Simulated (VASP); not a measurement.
GeSe, 8 atoms in the cell. It takes space group Pnma (No. 62, orthorhombic). The conventional cell has a = 10.790 Å, b = 3.820 Å, c = 4.380 Å, α = 90.00°, β = 90.00°, γ = 90.00°. Around Se (site symmetry m) lie 3 Ge at 2.54 to 2.58 Å. Ge (site symmetry m) has 3 Se at 2.54 to 2.58 Å as nearest neighbours. 

- Program: VASP 6.6.1
- Task: single point
- Functional: PBE
- Potentials or basis: VASP PAW PBE potentials, release 64 (Se, Ge_d)
- Cutoff: 520 eV
- k mesh: 3 × 7 × 6
- Occupations: gaussian, width 0.012 eV
- Spin: no spin polarisation
- Further INCAR settings: ALGO = Fast; EDIFF = 1e-06; NBANDS = 50

Potentials or basis: VASP PAW PBE potentials, release 64 (Se, Ge_d).

Run with:

```sh
$ cat potpaw_PBE.64/Se/POTCAR potpaw_PBE.64/Ge_d/POTCAR > POTCAR
$ mpirun -np 1 vasp_std > vasp.out
```

Hardware: 1 thread of Intel(R) Xeon(R) Platinum 8259CL CPU @ 2.50GHz (Skylake/Cascade Lake), on a shared host.

Problem. Estimate the wall time of this run.

Solution. Wall time 4.8 min on 1 thread of Intel(R) Xeon(R) Platinum 8259CL CPU @ 2.50GHz (Skylake/Cascade Lake), with other jobs on the host, peak memory 0.39 GiB. Counts: scf iterations 14, k points 32.
